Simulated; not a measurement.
**SrO: the effect of functional**

Crystal: SrO.

```
Sr O
1.0
     3.62298    0.00000    0.00000
    -1.81149    3.13759    0.00000
     0.00000    0.00000    6.33924
Sr O
2 2
Cartesian
  1.8115 1.0459 4.7544
  0.0000 2.0917 1.5848
  0.0000 0.0000 3.1696
  0.0000 0.0000 0.0000
```

Measurements of this composition are mostly on another form, of space group No. 225.

The cell isn't the ideal one: volume scaled by 1.06.

Alike in all runs:

- Program: an electronic-structure code
- Task: single point
- Potentials or basis: all-electron LAPW, scalar-relativistic
- Basis error allowed: 0.002 eV/atom
- k mesh: 9 × 9 × 5
- Occupations: fermi-dirac, width 0.05 eV
- Spin: no spin polarisation

Question: One run gave: gap on the mesh 2.62 eV; pressure -6.5 GPa. Which functional did it use?
A. LDA
B. r2SCAN
C. PBEsol

Answer: C.

```tsv
functional	cutoff	gap on the mesh (eV)	pressure (GPa)
LDA	191 eV (chosen from the basis error)	2.56	-9.4
PBEsol	192 eV (chosen from the basis error)	2.62	-6.5
r2SCAN	191 eV (chosen from the basis error)	3.32	-5.0
```

Caveats: an odd mesh through Γ misses points on the zone boundary, where band edges often lie.

Wall times with 4 atoms in the input: LDA single point, 10 s; PBEsol single point, 11 s; r2SCAN single point, 14 s. They ran on 2 threads of Intel Xeon at 2.7 GHz. The times give a sense of scale, and aren't a controlled comparison. The hosts were shared, so the times are rough. The program was a development build.
